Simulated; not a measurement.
# Carriers in CsI (Fm-3m)

```
CELL_PARAMETERS angstrom
0.00000 3.73005 3.73005
3.73005 0.00000 3.73005
3.73005 3.73005 0.00000
ATOMIC_POSITIONS crystal
Cs 0.00000 0.00000 0.00000
I 0.50000 0.50000 0.50000
```

Level of theory, where no other is named: LDA, all-electron LAPW, scalar-relativistic. k mesh 6×6×6, fixed occupations, basis error target 1 meV/atom. The cell was relaxed by PAW under this functional, which moved its volume by -13 % from the database entry's. This phase needn't be the one found at ambient conditions.

Extrema are searched on a 10×10×10 mesh and refined by Newton steps; masses come from band slopes 0.005 Å⁻¹ away, 1/m* = (1/ħ²) d²E/dk², negative for holes (the finite step makes the lightest masses up to about 3 % heavy). k is in units of the reciprocal vectors.

**Question.** Where are the band edges, and is the gap direct?

**Answer.** The valence maximum lies at Gamma (0.000, 0.000, 0.000) and the conduction minimum at Gamma (0.000, 0.000, 0.000), so the Kohn-Sham gap of 3.828 eV is direct. A further conduction extremum at X (0.000, -0.500, -0.500) lies 0.231 eV from the edge (3 equivalent points). A further valence extremum at X (0.000, -0.500, -0.500) lies 0.081 eV from the edge (3 equivalent points).

**Question.** What are the electron masses at the edge?

**Answer.** The principal masses are 0.309, 0.309, 0.309 mₑ. One valley has a density-of-states mass (m₁m₂m₃)^(1/3) = 0.309; the direction-averaged conductivity mass 3/Σ(1/mᵢ) is 0.309 mₑ.

**Question.** Several bands lie at or near the hole edge, or its surface isn't an ellipsoid. What are the masses by direction?

**Answer.** 

```
direction  branch from the edge  its level at the point (eV from the edge)   m*/mₑ
      100                     1                                      0.000   -5.36
      100                     2                                      0.000   -5.36
      100                     3                                      0.000   -0.36
      110                     1                                      0.000   -5.36
      110                     2                                      0.000   -1.09
      110                     3                                      0.000  -0.489
      111                     1                                      0.000   -1.49
      111                     2                                      0.000   -1.49
      111                     3                                      0.000  -0.554
     11-2                     1                                      0.000   -2.33
     11-2                     2                                      0.000   -1.69
     11-2                     3                                      0.000   -0.47
```

**Question.** Along the Cartesian direction 010 the conduction slope is 0.1233 eV·Å one step out. What is it four steps out, and what does that say?

**Answer.** 0.4907 eV·Å, 3.979 times the first; a parabola would give 4, so the band is nearly parabolic here.

**Question.** What electronic dielectric constant and refractive index follow from the same bands (independent particles)?

**Answer.** ε∞ = (3.52, 3.52, 3.52), so n ≈ √ε∞ = 1.87 (mean over directions) well under the gap and the normal reflectivity is ((n − 1)/(n + 1))² = 0.093. Local fields, left out here, lower ε∞ by several per cent.

**Question.** What gap does PAW give in the same cell?

**Answer.** 3.828 eV, 0 meV from the LAPW value.

Limits of these numbers: no spin-orbit coupling on heavy atoms; semilocal gaps are low, and what follows the gap (onsets, screening, light masses) shifts with it; without spin-orbit coupling, bands that meet at the valence top are not the light and heavy holes of experiment; the frozen-core PAW files of the compared runs were fitted under PBE, their cores solved anew for this functional.

Cost: 3 timed runs behind this (inputs of 2 atoms) needed 5.4 to 89 s of wall time each, on one thread of Arm Neoverse V2. Among them: LDA band structure, 89 s. Launch command: `dft run input.yaml --threads 1 --pin off --max-ram 3072MiB --backend cpu --events-out ev --progress --plain --runs-dir out`. The hosts were shared with other jobs. The program was a development build.
